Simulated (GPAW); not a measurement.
The system is Ge.

```
Ge
1.0
     1.39715   -2.60052    0.00000
     1.39715    2.60052    0.00000
     0.00000    0.00000    2.69823
Ge
1
Direct
  0.50000 0.50000 0.00000
```

This isn't the form of Ge at room conditions, which is diamond.

| Quantity | Value |
| --- | --- |
| Program | GPAW 26.7.0 |
| Task | relaxation of cell and atoms |
| Functional | PBEsol |
| Potentials or basis | PAW data sets generated in the run's folder for this functional |
| Cutoff | 600 eV |
| Basis | pw |
| k mesh | 11 × 11 × 10 |
| Occupations | fermi-dirac, width 0.05 eV |
| Spin | no spin polarisation |

At the start: pressure -4.2 GPa; volume 19.61 Å³/atom.

Problem. How do energy, volume and symmetry change on relaxing?

Solution. Over 8 steps the energy falls by 21.9 meV/atom and the volume is 18.36 Å³/atom (-6.4 %); space group Cmmm (No. 65, to 0.05 Å).

Step by step:
| step | energy change (eV) | largest force (eV/Å) | pressure (GPa) | volume (Å³) |
| --- | --- | --- | --- | --- |
| 1 | 0.0000 | 0.0000 | -4.24 | 19.61 |
| 2 | -0.0108 | 0.0000 | -2.89 | 19.18 |
| 3 | -0.0201 | 0.0000 | 0.58 | 18.26 |
| 4 | -0.0207 | 0.0000 | 0.33 | 18.31 |
| 5 | -0.0217 | 0.0000 | -0.09 | 18.39 |
| 6 | -0.0218 | 0.0000 | -0.02 | 18.37 |
| 7 | -0.0219 | 0.0000 | 0.04 | 18.36 |
| 8 | -0.0219 | 0.0000 | 0.02 | 18.36 |

Final structure:
```
CELL_PARAMETERS angstrom
1.39651 -2.46071 0.00000
1.39651 2.46071 0.00000
0.00000 0.00000 2.67133
ATOMIC_POSITIONS crystal
Ge 0.50000 0.50000 0.00000
```

Caveat: the real-space grid changes only in steps as the cell moves.

Cost: the PBEsol cell relaxation behind this took 2.3 min of wall time on one thread of Arm Neoverse V1. The host was shared with other jobs.
